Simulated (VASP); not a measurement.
Runs of VASP 6.6.1 on ScGa3. It takes space group Pm-3m (No. 221, cubic). Conventional cell: a = 4.095 Å, b = 4.095 Å, c = 4.095 Å, α = 90.00°, β = 90.00°, γ = 90.00°. Ga (site symmetry 4/mmm) has 8 Ga at 2.90 Å and 4 Sc at 2.90 Å as nearest neighbours. Sc (site symmetry m-3m) is surrounded by 12 Ga at 2.90 Å. 

```tsv
task	level	smearing	pressure (GPa)
band structure	revTPSS	fermi-dirac 0.05 eV	(a)
band structure	TPSS	fermi-dirac 0.05 eV	-0.9
single point	PBE	gaussian 0.012 eV	1.3
band structure	MS2	fermi-dirac 0.05 eV	-1.6
```

Alike in all rows: potentials or basis VASP PAW PBE potentials, release 64 (Ga_d, Sc_sv); no spin polarisation; cell as given; k mesh 7 × 7 × 7; cutoff (eV) 520.

Problem. Estimate the missing entries.

Solution. (a) -3.1.

Caveats: the PAW data sets were made with another functional, which shifts forces and pressure a little (some runs).

Timing: 4 timed runs behind this (inputs of 4 atoms) took 25 s to 4.8 min of wall time each, on one MPI rank of Intel Xeon 6975P-C (Granite Rapids). Among them: PBE single point, 25 s; TPSS band structure, 4.8 min. This isn't a like-for-like benchmark. The hosts were shared with other jobs.
